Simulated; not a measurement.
# TiO₂ in 9 trial structures

TiO₂ was placed in 9 structures, taken from a database of computed structures, borrowed from other compounds or built from prototypes, and relaxed with PBEsol and then r2SCAN+rVV10 in a PAW code, symmetry kept. Energies are static, from a final single point; gaps are the least over its mesh and special points. Computed values for non-magnetic cells; some structures come from databases, others from prototypes and may be hypothetical.

```tsv
start	ends in	volume (Å³/atom)	energy, r2SCAN+rVV10 (meV/atom)	gap, r2SCAN+rVV10 (eV)	shaken (PBEsol)
rutile	P4_2/mnm	10.34	9	2.22	returns (6 atoms)
SiO2 type (No. 122)	Fd-3m	24.15	212	3.80	returns (6 atoms)
ZrS2 type (No. 164)	P-3m1	11.51	182	2.93	falls 4 meV
SnS2 type (No. 186)	P6_3mc	11.37	179	2.89	returns (6 atoms)
database cell Pbcn (12 atoms)	Pbcn	10.16	0	3.06	not tested
PbI2 type (No. 166)	R-3m	11.29	176	2.85	falls 4 meV
anatase	I4_1/amd	11.32	7	2.53	returns (6 atoms)
database cell I4_1/amd (6 atoms)	I4_1/amd	11.32	7	2.53	returns (6 atoms)
MoS2 type (No. 164)	P6_3/mmc	11.19	674	0.86	falls 454 meV
```
Energies count from the lowest cell; the last column tells what a randomly displaced small cell does when relaxed without symmetry, which tests only the distortions that fit it.

The two lowest cells, from database cell Pbcn (12 atoms) and anatase, differ by 7 meV an atom, too little for a functional to decide. PBEsol's relaxations put the cell from anatase lowest instead. Other structures, not tried here, could lie lower.

The start from database cell I4_1/amd (6 atoms) relaxes into the same structure as anatase. The falls are PBEsol's, in meV an atom on the shaken cell's own mesh; a cell that falls isn't a minimum, and its place in the table may change once it distorts.

The cells in order of energy (the first three):
- database cell Pbcn (12 atoms): Pbcn, 10.16 Å³ an atom. Around Ti lie 6 O at 1.87–2.09 Å; around O lie 3 Ti at 1.87–2.09 Å.
- anatase: I4_1/amd, 11.32 Å³ an atom. Ti has 6 O at 1.93–1.98 Å and 4 Ti at 3.04 Å; O has 3 Ti at 1.93–1.98 Å.
- rutile: P4_2/mnm, 10.34 Å³ an atom. Ti has 6 O at 1.95–1.97 Å and 2 Ti at 2.95 Å; O has 3 Ti at 1.95–1.97 Å.

The lowest symmetric cell:
```yaml
crystal:
  lattice:
    - [4.53611, 0.00000, 0.00000]
    - [0.00000, 5.49805, 0.00000]
    - [0.00000, 0.00000, 4.88620]
  atoms:
    - { symbol: Ti, position: [0.50000, 0.67537, 0.75000] }
    - { symbol: Ti, position: [0.00000, 0.82463, 0.25000] }
    - { symbol: Ti, position: [0.50000, 0.32463, 0.25000] }
    - { symbol: Ti, position: [0.00000, 0.17537, 0.75000] }
    - { symbol: O, position: [0.72922, 0.61746, 0.08066] }
    - { symbol: O, position: [0.22922, 0.88254, 0.91934] }
    - { symbol: O, position: [0.77078, 0.88254, 0.58066] }
    - { symbol: O, position: [0.27078, 0.61746, 0.41934] }
    - { symbol: O, position: [0.72922, 0.38254, 0.58066] }
    - { symbol: O, position: [0.22922, 0.11746, 0.41934] }
    - { symbol: O, position: [0.77078, 0.11746, 0.08066] }
    - { symbol: O, position: [0.27078, 0.38254, 0.91934] }
```

Wall times with 3 to 12 atoms in the input: r2SCAN+rVV10 single point (9 runs), 5.2 to 36 s each; PBEsol relaxation (17 runs), 10 s to 4.5 min each; r2SCAN+rVV10 relaxation (9 runs), 21 to 77 s each. They ran on 2 to 4 threads of various Arm Neoverse and Intel Xeon processors. Launch command of the longest: `dft run input.yaml --threads 2 --pin off --max-ram 2211MiB --backend cpu --events-out ev --progress --plain --runs-dir out`. Each time covers all that its run computed. The hosts were shared with other jobs. The program was a development build.
